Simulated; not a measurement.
# GeAs: bonding charge in real space

Aim: see in GeAs how the density differs from that of free atoms, which states sit where, where a hole goes, how compression changes the bonding charge, how the functional moves the density and where an added electron goes. The geometry is as listed and is not relaxed.

Method: DFT PBEsol, scalar-relativistic, plane waves, PAW.

### Step 1. Starting point

It takes space group I4mm (No. 107, tetragonal). The conventional cell has a = 3.715 Å, b = 3.715 Å, c = 5.832 Å, α = 90.00°, β = 90.00°, γ = 90.00°. Ge (site symmetry 4mm) is surrounded by 5 As at 2.41 to 2.67 Å. As (site symmetry 4mm) has 5 Ge at 2.41 to 2.67 Å as nearest neighbours.

As a file:

```xyz
2
Lattice="-1.8575 1.8575 2.9160 1.8575 -1.8575 2.9160 1.8575 1.8575 -2.9160" Properties=species:S:1:pos:R:3 pbc="T T T"
Ge    0.0000    0.0000    0.0000
As    0.0000    0.0000    2.4144
```

The structure comes from the Crystallography Open Database.

### Step 2. Self-consistent density

Input file input.yaml:

```yaml
crystal:
  lattice:
    - [-1.8575, 1.8575, 2.916]
    - [1.8575, -1.8575, 2.916]
    - [1.8575, 1.8575, -2.916]
  atoms:
    - { symbol: Ge, position: [0.0, 0.0, 0.0] }
    - { symbol: As, position: [0.414, 0.414, 0.0] }
basis:
  ecutwfc: 500
  fft_grid_basis: typed
kpoints:
  mp_grid: { grid: [12, 12, 12] }
hamiltonian:
  xc: pbesol
scf:
  occupations: { method: gaussian, width: 0.05 }
output:
  forces: true
  stress: true
  eigenvalues: true
  bader: true
  write_density: true
  volumetric_format: npy
  elf: true
```

Run with:

```bash
$ dft run input.yaml --threads 1 --pin off --max-ram 2560MiB --backend cpu --events-out ev --progress --plain --runs-dir out
```

What it wrote, shortened:

```text
Warning: RAYON_NUM_THREADS=1 ignored (pool sized by the plan → 1); use --threads N
[...]
Pseudopotentials: kind: paw
Pseudopotential: Ge, paw, valence charge 14, recommended cutoff 420 eV (normal), Ge.paw
Pseudopotential: As, paw, valence charge 15, recommended cutoff 420 eV (normal), As.paw
Functional definition: PBEsol
[...]
Crystal: 2 atoms, lattice volume = 40.244 Å³
Basis set: ecut = 500 eV, 1023 PW (Γ), exchange–correlation on 60×60×60 points (8 copies of the dense FFT grid, shifted against one another)
Bands: 19, of which v1, the nominal top of the filled ones, is band 15 counted from 1 (14 counted from 0)
Symmetry: 8 space group operations
Space group: I4mm (ITA 107), of the structure as read, at distance tolerance 3.4e-5 Å
k-points: 163 of 1728 (time reversal used)
[...]
SCF iter   1: F=—  HF=-9066.450059 eV  |F-HF|=—  |Δ(HF+E_count)|=         —  Δρ=2.05e-3  dr2=2.10e-3  ethr=1.77e-3  ⟨swp⟩=5.8  Hψ=14923  notcnv=0
[...]
SCF iter   7: F=-9066.448590 eV  HF=-9066.448590 eV  |F-HF|=6.09e-9  |Δ(HF+E_count)|=   4.05e-8  Δρ=4.12e-6  dr2=3.89e-9  ethr=3.45e-10  ⟨swp⟩=5.6  Hψ=11157  notcnv=0
[...]
SCF converged after 7 iterations
Free energy (F): -9066.448590 eV
[...]
E sigma→0 (E₀):  -9066.448034 eV
Entropy (-TS):   -0.001112 eV (-0.556 meV/atom)
Fermi energy:    10.502198 eV
[...]
--- Forces (eV/Å), atoms counted from 1 ---
  atom   1  Ge    -0.00000000     0.00000000    -0.66984316
  atom   2  As     0.00000000    -0.00000000     0.66984863
[...]
--- Stress (GPa, compression-positive) ---
       -2.456531       0.000000      -0.000000
        0.000000      -2.456531      -0.000000
       -0.000000      -0.000000       4.694571
  P = ⅓ Tr σ = -0.0728 GPa (-0.728 kbar)
--- Band table (eV; the first three rows and the last of 163) ---
  k-point 0: bands = ["-25.1911", "-25.1880", "-25.1737", "-25.1693", "-25.1693", "-14.1729", "-14.1710", "-14.1659", "-14.1513", "-14.1513", "-3.5759", "7.9457", "9.5436", "9.5436", "9.5719", "14.4967", "14.8089", "14.8089", "16.5076"]
[...]
--- Bader charges: 2 sites ---
  site symbol  charge [e]  shift [e]
     0     Ge      0.3651     0.0000
     1     As     -0.3651     0.0000
  estimated error of the sums over rays = 3.3e-4 e
```

Run time: 39 s. Hardware: 1 thread of Arm Neoverse V1, shared host; peak memory 0.44 GiB.

### Step 3. Density, ELF and deformation density

The maps below are laid out on this run's own conventional cell (a, b, c = 3.715, 3.715, 5.832 Å).

Density in a lattice plane of the grid's cell (edges 3.71 and 5.83 Å, at 0.000 of the third edge), which holds Ge and As.

Ten even steps from '0' (0.04 e/Å³) to '9' (55.50 e/Å³):
```
4200000000000002
0000000000000000
0000000000000000
0000000000000000
0000000000000000
0000000000000000
0000000000000000
0000000000000000
0000000000000000
1000000000000000
4210000000000012
5310000000000013
2100000000000001
0000000000000000
0000000000000000
0000000000000000
0000000000000000
0000000000000000
4200000000000002
9510000000000015
```
Columns run along the first of these edges and rows up along the second, over one cell in 16 and 20 even steps from the bottom left corner. Atoms in the plane (fractional): Ge at (0.00, 0.00), As at (0.00, 0.41).

ELF in the same plane.

Ten even steps from '0' (0.03) to '9' (0.73):
```
0024553111355420
2345542101245543
5566531000135665
6554310000013455
2221100000001122
1110000000000011
5543100000001345
8887521000125788
9998752101257899
5689863111368986
3358874111478853
3247864101468742
3367763101367763
7788752000257887
9998631000136899
9987521000125789
6665421000124566
2344431000134443
0024442101244420
0013443111344310
```
Columns run along the first of these edges and rows up along the second, over one cell in 16 and 20 even steps from the bottom left corner. Atoms in the plane (fractional): Ge at (0.00, 0.00), As at (0.00, 0.41).

Both are smooth fields of the valence electrons: close to the nuclei they are not physical.

The highest ELF values outside the cores: 0.77 on the As–Ge line, 1.1 Å from As; 0.69 beside As, off the lines to its neighbours, 0.9 Å from As; 0.48 beside Ge, off the lines to its neighbours, 1.1 Å from Ge.

The reference for the deformation density is the superposition of neutral spherical atoms (taken from a run stopped after its first cycle, not shown).

Deformation density: the crystal less neutral atoms. These are valence pseudo-densities (PAW): inside the atomic spheres they are not the true ones.

Deformation density in a lattice plane of the grid's cell (edges 3.92 and 3.92 Å, at 0.000 of the third edge), which holds Ge and As.

Values in 10⁻³ e/Å³, 12 rows by 12 columns:
```
 10.58 -21.04 -42.51 -23.39  -9.01  -6.41  -6.74  -5.45  -4.19  -5.28 -11.79 -15.29
-21.27 -14.26   3.71  12.46   8.33  -0.46  -5.92  -6.97  -7.48  -8.97  -9.08 -11.79
  6.06  29.82  52.60  53.87  34.41  10.88  -3.08  -6.51  -6.63  -7.87  -8.97  -5.28
  9.54  35.29  59.01  62.80  42.84  16.69  -0.41  -6.55  -6.57  -6.63  -7.48  -4.19
  2.18  15.75  26.07  23.15   9.16  -1.97   1.11  -3.73  -6.55  -6.51  -6.97  -5.45
 -3.55  -0.87 -11.34 -29.21 -18.26 -26.14 -20.77   1.11  -0.41  -3.08  -5.92  -6.74
 -0.40  10.88   2.41 -30.67  13.88  47.53 -26.14  -1.97  16.69  10.88  -0.46  -6.41
  3.71  43.17  68.97  31.68  -2.02  13.88 -18.26   9.16  42.84  34.41   8.33  -9.01
-11.89  56.45 121.84 114.70  31.68 -30.67 -29.21  23.15  62.80  53.87  12.46 -23.39
-45.51   9.45  98.01 121.84  68.97   2.41 -11.34  26.07  59.01  52.60   3.71 -42.51
 37.28 -26.37   9.45  56.45  43.17  10.88  -0.87  15.75  35.29  29.82 -14.26 -21.04
197.88  37.28 -45.51 -11.89   3.71  -0.40  -3.55   2.18   9.54   6.06 -21.27  10.58
```
Columns run along the first of these edges and rows up along the second, over one cell in 12 and 12 even steps from the bottom left corner. Atoms in the plane (fractional): Ge at (0.00, 0.00), As at (0.41, 0.41).

Describe the bonding charge.

As–Ge (2.41 Å): Δρ is +0.14 e/Å³ at the midpoint, where it peaks: a build-up of bond charge, the mark of a shared pair.
As–Ge (2.67 Å): Δρ is +0.07 e/Å³ at the midpoint.
Outside the cores the largest gain is 0.14 e/Å³, 1.1 Å from an As nucleus, and the largest loss 0.05 e/Å³, at the edge of the Ge core regions.
In all about 0.16 e an atom is rearranged against the free atoms.
Bader charges: Ge +0.36 and As −0.36 e.

Does the calculation give a gap?

It is a metal at this level of theory.

### Step 4. Densities by energy window

The windows are set from the levels of the base run, in eV from its Fermi level.

input.yaml, as its differences from that of step 2:

```diff
@@ -17,9 +17,28 @@
   occupations: { method: gaussian, width: 0.05 }
+  n_extra_bands: 6
 output:
   forces: true
-  stress: true
+  stress: false
   eigenvalues: true
-  bader: true
-  write_density: true
+  bader: false
+  write_density: false
   volumetric_format: npy
-  elf: true
+  band_densities:
+    - { e_range: [-0.25, 0.25] }
+    - { e_range: [-1.2, 0.0] }
+    - { e_range: [0.0, 1.2] }
+    - { e_range: [-9.28, -6.17] }
+    - { e_range: [-6.17, -3.09] }
+    - { e_range: [-14.11, -10.65] }
+    - { e_range: [-24.72, -24.61] }
+  dos:
+    e_range: [-30, 8]
+    de: 0.02
+    method: { smearing: { sigma: 0.03, scheme: gaussian } }
+    projected: { site_lists: { As: [As], Ge: [Ge] } }
+checkpoint:
+  read: start.run
+  write: ck
+  compress: false
+  write_wavefunctions: false
+  write_every: 100000
```

Run with:

```bash
$ dft run input.yaml --threads 1 --pin off --max-ram 2560MiB --backend cpu --events-out ev --progress --plain --runs-dir out
```

What it wrote, shortened:

```text
Warning: RAYON_NUM_THREADS=1 ignored (pool sized by the plan → 1); use --threads N
scf.n_extra_bands = 6 over 15 filled bands (N_el = 29.0): the run solves 21 bands
[...]
[... 4 set-up lines as earlier in the session ...]
[...]
Crystal: 2 atoms, lattice volume = 40.244 Å³
Basis set: ecut = 500 eV, 1023 PW (Γ), exchange–correlation on 60×60×60 points (8 copies of the dense FFT grid, shifted against one another)
Bands: 21, of which v1, the nominal top of the filled ones, is band 15 counted from 1 (14 counted from 0)
[... 2 set-up lines as earlier in the session ...]
k-points: 163 of 1728 (time reversal used)
[...]
E sigma→0 (E₀):  -9066.448034 eV
Entropy (-TS):   -0.001112 eV (-0.556 meV/atom)
Fermi energy:    10.502186 eV
[...]
--- Forces (eV/Å), atoms counted from 1 ---
  atom   1  Ge    -0.00000000    -0.00000000    -0.66984228
  atom   2  As     0.00000000    -0.00000000     0.66984520
[...]
--- Band table (eV; the first three rows and the last of 163) ---
[... band rows left out ...]
[...]
--- Band densities, each state counted as filled ---
  window                                       electrons  max residual (eV)  cut levels
  e_range: [-0.25, 0.25]                        0.263889             1.5e-4           0
  e_range: [-1.2, 0]                            0.950231             2.6e-6           0
  e_range: [0, 1.2]                             0.773148             2.4e-4           0
  e_range: [-9.28, -6.17]                       1.762731             2.3e-6           0
  e_range: [-6.17, -3.09]                       2.179398             2.1e-6           0
  e_range: [-14.11, -10.65]                     2.000000             2.0e-6           0
  e_range: [-24.72, -24.61]                    10.000000             2.3e-6           0
```

Wall time 14 s (1 thread of Arm Neoverse V1, shared host); peak memory 0.45 GiB.

```
window (eV from the Fermi level)                                        what it holds  electrons a cell                        main Löwdin character
             −24.72 to −24.61 eV  a separate group of bands (semicore or deep states)             10.00                            Ge 3d (over 95 %)
               −14.1 to −10.7 eV                            a separate group of bands              2.00  As 4s (60 %), Ge 4p (20 %) and Ge 4s (15 %)
                 −9.3 to −6.2 eV         the lower third of the occupied valence band              1.76  Ge 4s (50 %), As 4p (30 %) and As 4s (15 %)
                 −6.2 to −3.1 eV        the middle third of the occupied valence band              2.18                As 4p (50 %) and Ge 4p (40 %)
                  −1.2 to 0.0 eV         the filled states just under the Fermi level              0.95  As 4p (50 %), Ge 4p (35 %) and Ge 4s (10 %)
               −0.25 to +0.25 eV                        the states at the Fermi level              0.26  As 4p (45 %), Ge 4p (35 %) and Ge 4s (15 %)
                  0.0 to +1.2 eV           the empty states just over the Fermi level              0.77  As 4p (40 %), Ge 4p (35 %) and Ge 4s (20 %)
```

Density of the states at the Fermi level, scaled to one electron a cell, in a lattice plane of the grid's cell (edges 3.92 and 3.92 Å, at 0.000 of the third edge), which holds Ge and As.

Values in 10⁻³ per Å³, 12 rows by 12 columns:
```
  1.10  33.27  42.35  29.35  16.39  10.36   8.57  10.87  21.28  45.15  67.47  41.94
 62.33  59.66  49.49  32.45  19.55  12.98  10.12  10.68  16.87  32.47  55.42  67.47
 51.50  49.40  42.20  34.34  28.35  23.05  17.91  14.59  15.05  20.96  32.47  45.15
 26.04  30.47  36.60  44.62  48.89  44.97  35.29  24.70  17.46  15.05  16.87  21.28
 14.38  23.19  40.50  60.47  65.11  57.97  53.37  40.78  24.70  14.59  10.68  10.87
 11.76  22.46  44.18  58.98  31.04   4.34  37.54  53.37  35.29  17.91  10.12   8.57
 12.30  20.53  37.10  43.37   3.16 -46.89   4.34  57.97  44.97  23.05  12.98  10.36
 14.88  16.49  23.68  29.94  21.83   3.16  31.04  65.11  48.89  28.35  19.55  16.39
 21.19  13.62  12.58  18.65  29.94  43.37  58.98  60.47  44.62  34.34  32.45  29.35
 26.56  13.51   8.40  12.58  23.68  37.10  44.18  40.50  36.60  42.20  49.49  42.35
 11.09  15.41  13.51  13.62  16.49  20.53  22.46  23.19  30.47  49.40  59.66  33.27
-52.28  11.09  26.56  21.19  14.88  12.30  11.76  14.38  26.04  51.50  62.33   1.10
```
Columns run along the first of these edges and rows up along the second, over one cell in 12 and 12 even steps from the bottom left corner. Atoms in the plane (fractional): Ge at (0.00, 0.00), As at (0.41, 0.41).

Projected on a minimal set of atomic orbitals (Löwdin), they are As 4p (45 %), Ge 4p (35 %) and Ge 4s (15 %). In space (atomic cells sized by Bader volumes) the density divides as As about 55 % and Ge about 45 %. 

### Step 5. Removing 0.25 electron a cell

A uniform background keeps the cell neutral, and the atoms stay fixed.

input.yaml, as its differences from that of step 2:

```diff
@@ -8,2 +8,3 @@
     - { symbol: As, position: [0.414, 0.414, 0.0] }
+total_charge: 0.25
 basis:
@@ -24,2 +25 @@
   volumetric_format: npy
-  elf: true
```

Run with:

```bash
$ dft run input.yaml --threads 1 --pin off --max-ram 2560MiB --backend cpu --events-out ev --progress --plain --runs-dir out
```

What it wrote, shortened:

```text
Warning: RAYON_NUM_THREADS=1 ignored (pool sized by the plan → 1); use --threads N
[...]
[... 4 set-up lines as earlier in the session ...]
[...]
Crystal: 2 atoms, lattice volume = 40.244 Å³
Basis set: ecut = 500 eV, 1023 PW (Γ), exchange–correlation on 60×60×60 points (8 copies of the dense FFT grid, shifted against one another)
Bands: 19, of which v1, the nominal top of the filled ones, is band 14 counted from 1 (13 counted from 0)
[... 2 set-up lines as earlier in the session ...]
k-points: 163 of 1728 (time reversal used)
[...]
SCF converged after 8 iterations
Free energy (F): -9069.016185 eV
[...]
E sigma→0 (E₀):  -9069.015597 eV
Entropy (-TS):   -0.001177 eV (-0.588 meV/atom)
Fermi energy:    10.033718 eV
[...]
--- Forces (eV/Å), atoms counted from 1 ---
  atom   1  Ge    -0.00000000    -0.00000000    -0.50986381
  atom   2  As     0.00000000    -0.00000000     0.50984918
[...]
--- Stress (GPa, compression-positive) ---
       -3.048229       0.000000      -0.000000
        0.000000      -3.048229       0.000000
       -0.000000      -0.000000       7.814059
  P = ⅓ Tr σ = 0.5725 GPa (5.725 kbar)
--- Band table (eV; the first three rows and the last of 163) ---
  k-point 0: bands = ["-25.2941", "-25.2900", "-25.2612", "-25.2603", "-25.2603", "-14.2242", "-14.2206", "-14.2086", "-14.1955", "-14.1955", "-3.5396", "7.9347", "9.5558", "9.5558", "9.6247", "14.5569", "14.8865", "14.8865", "16.5834"]
[...]
--- Bader charges: 2 sites ---
  site symbol  charge [e]  shift [e]
     0     Ge      0.4780     0.0000
     1     As     -0.2280     0.0000
  estimated error of the sums over rays = 3.3e-4 e
```

It took 38 s on 1 thread of Arm Neoverse V1, shared host; peak memory 0.45 GiB.

Change of density for each electron removed.

Density after less before, for each carrier, in a lattice plane of the grid's cell (edges 3.92 and 3.92 Å, at 0.000 of the third edge), which holds Ge and As.

Ten even steps from ' ' (-56.42 × 10⁻³ per Å³) to '@' (67.49 × 10⁻³ per Å³):
```
@@**--::....::::::------------::::..      ::++%%
++--::........::::--------------::....      ::==
..............::::::------------::::..        ..
        ......::::::::----------::::::..        
    ............::::::::::::----::::::::....    
........................::::::::::::::::::::....
::::::......        ........::::::::----::::::::
::::::....          ..........::::::------------
--::::....      ..::::::........::::::----------
--::::....    ..--==++==--::......::::----------
--::::::......::==**##**==::......::::::--------
--::::::::::::--==++****++::..  ....::::--------
--::::::::::------====++--::    ....::::::::::::
::::------------------::::      ......::::::::::
::::--------------::::..        ............::::
::::------------::::....      ................::
::::------------::::::..................  ....::
----------------::::::::::::::::......    ..::--
++--------::::::::::::::::::::::::..    ..::==**
@@**--::::::::::::----------::::::..      --**@@
```
Columns run along the first of these edges and rows up along the second, over one cell in 24 and 20 even steps from the bottom left corner. Atoms in the plane (fractional): Ge at (0.00, 0.00), As at (0.41, 0.41).

Where does the doped charge go?

- In space (atomic cells sized by Bader volumes, not orbital character) the change of density that the hole brings, screening included, divides as As about 55 % and Ge about 45 %; this need not match the band edge's orbital character.
- Outside the cores it is densest at the edge of the Ge core regions.
- There is almost no counter-flow of charge.

### Step 6. The cell at 90 % of its volume

Fractional coordinates and the k mesh are kept.

input.yaml, as its differences from that of step 2:

```diff
@@ -2,5 +2,5 @@
   lattice:
-    - [-1.8575, 1.8575, 2.916]
-    - [1.8575, -1.8575, 2.916]
-    - [1.8575, 1.8575, -2.916]
+    - [-1.7933965319, 1.7933965319, 2.8153670455]
+    - [1.7933965319, -1.7933965319, 2.8153670455]
+    - [1.7933965319, 1.7933965319, -2.8153670455]
   atoms:
```

Run with:

```bash
$ dft run input.yaml --threads 1 --pin off --max-ram 2560MiB --backend cpu --events-out ev --progress --plain --runs-dir out
```

What it wrote, shortened:

```text
Warning: RAYON_NUM_THREADS=1 ignored (pool sized by the plan → 1); use --threads N
[...]
[... 4 set-up lines as earlier in the session ...]
[...]
Crystal: 2 atoms, lattice volume = 36.220 Å³
Basis set: ecut = 500 eV, 935 PW (Γ), exchange–correlation on 60×60×60 points (8 copies of the dense FFT grid, shifted against one another)
Bands: 19, of which v1, the nominal top of the filled ones, is band 15 counted from 1 (14 counted from 0)
[... 1 set-up line as earlier in the session ...]
Space group: I4mm (ITA 107), of the structure as read, at distance tolerance 3.3e-5 Å
k-points: 163 of 1728 (time reversal used)
[...]
SCF converged after 6 iterations
Free energy (F): -9066.329960 eV
[...]
E sigma→0 (E₀):  -9066.329389 eV
Entropy (-TS):   -0.001143 eV (-0.571 meV/atom)
Fermi energy:    12.284914 eV
[...]
--- Forces (eV/Å), atoms counted from 1 ---
  atom   1  Ge    -0.00000000     0.00000000    -1.14614885
  atom   2  As     0.00000000     0.00000000     1.14614503
[...]
--- Stress (GPa, compression-positive) ---
        7.444872       0.000000      -0.000000
        0.000000       7.444872       0.000000
       -0.000000       0.000000      16.637108
  P = ⅓ Tr σ = 10.5090 GPa (105.090 kbar)
--- Band table (eV; the first three rows and the last of 163) ---
  k-point 0: bands = ["-23.5711", "-23.5661", "-23.5636", "-23.5522", "-23.5522", "-12.5393", "-12.5347", "-12.5329", "-12.5156", "-12.5156", "-2.7846", "10.5520", "11.1587", "11.1587", "11.2273", "16.4838", "16.7163", "16.7163", "18.1418"]
[...]
--- Bader charges: 2 sites ---
  site symbol  charge [e]  shift [e]
     0     Ge      0.3854     0.0002
     1     As     -0.3854     0.0002
  estimated error of the sums over rays = 3.6e-4 e
```

Wall time 39 s (1 thread of Arm Neoverse V1, shared host); peak memory 0.42 GiB.

Deformation density at this volume.

Deformation density in a lattice plane of the grid's cell (edges 3.79 and 3.79 Å, at 0.000 of the third edge), which holds Ge and As.

Ten even steps from ' ' (-52.04 × 10⁻³ e/Å³) to '@' (219.48 × 10⁻³ e/Å³):
```
++++::        ............................  ..--
....        ....................................
      ......::::::............................  
....::::--------::::::..........................
::::----======----::::::........................
::::--==========----::::......................::
::::----========----::::........................
::::::----------::::............................
..::::::::::....................................
............    ....      ......................
....::....      ::::::..  ....::::::::..........
..::::::::......::----::    ..::::::::::........
::::--====--::..::::--::....::--------::::......
::--==++++++==--::......  ..::--====----::......
..::==++**##**++--..      ..::========--::....  
  ..--++**####**==::..  ..::--========--::..    
    ..--++****++==--::....::----======--..      
::..  ..::========--::....::::--------::..    ..
##++::  ..::------::::....::::::::--::....  ::++
@@%%--      ....::::........::::::::::..    ::**
```
Columns run along the first of these edges and rows up along the second, over one cell in 24 and 20 even steps from the bottom left corner. Atoms in the plane (fractional): Ge at (0.00, 0.00), As at (0.41, 0.41).

Describe the bonding charge.

As–Ge (2.33 Å): Δρ is +0.16 e/Å³ at the midpoint, where it peaks: a build-up of bond charge, the mark of a shared pair.
As–Ge (2.58 Å): Δρ is +0.08 e/Å³ at the midpoint, where it peaks: covalent bond charge.
Outside the cores the largest gain is 0.16 e/Å³, 1.1 Å from an As nucleus, and the largest loss 0.05 e/Å³, at the edge of the Ge core regions.
In all about 0.17 e an atom is rearranged against the free atoms.
Bader charges: Ge +0.39 and As −0.39 e.

(Continued in part 2 of 2.)
